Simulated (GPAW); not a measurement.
Crystal: NbIr.

```xyz
2
Lattice="2.8503 0.0000 0.0000 0.0000 2.8503 0.0000 0.0000 0.0000 3.8610" Properties=species:S:1:pos:R:3 pbc="T T T"
Ir    0.0000    0.0000    0.0000
Nb    1.4252    1.4252    1.9305
```

Base run:

```yaml
Program: GPAW 26.7.0
Functional: PBE
Potentials_or_basis: GPAW PAW data sets (gpaw-data 1.2.1)
Cutoff: 600 eV
Basis: pw
k_mesh: 9 × 9 × 7
Occupations: fermi-dirac, width 0.05 eV
Spin: no spin polarisation
```

Its results: band gap on the k mesh none (metal or under the smearing width); pressure 5.0 GPa.

Problem. After a change of settings the same cell gave: band gap on the k mesh none (metal or under the smearing width); pressure 2.9 GPa. Which change was it?
A. functional from PBE to r2SCAN
B. functional from PBE to SCAN
C. functional from PBE to LDA; potentials or basis from GPAW PAW data sets (gpaw-data 1.2.1) to the program's PAW data sets (release 1.2.1) made for this functional
D. functional from PBE to BLYP; potentials or basis from GPAW PAW data sets (gpaw-data 1.2.1) to PAW data sets generated in the run's folder for this functional

Solution. A.

Caveats: the PAW data sets were made with another functional, which shifts forces and pressure a little (some runs).

Timing: 9 timed runs behind this (inputs of 2 atoms) took 40 s to 2.6 min of wall time each (median 43 s), on one thread of Arm Neoverse V1. For example: LDA single point, 41 s; PBE single point, 41 s; BLYP single point, 44 s; r2SCAN single point, 2.4 min; SCAN single point, 2.6 min. Each time covers all that its run computed. The hosts were shared with other jobs, which can slow a run.
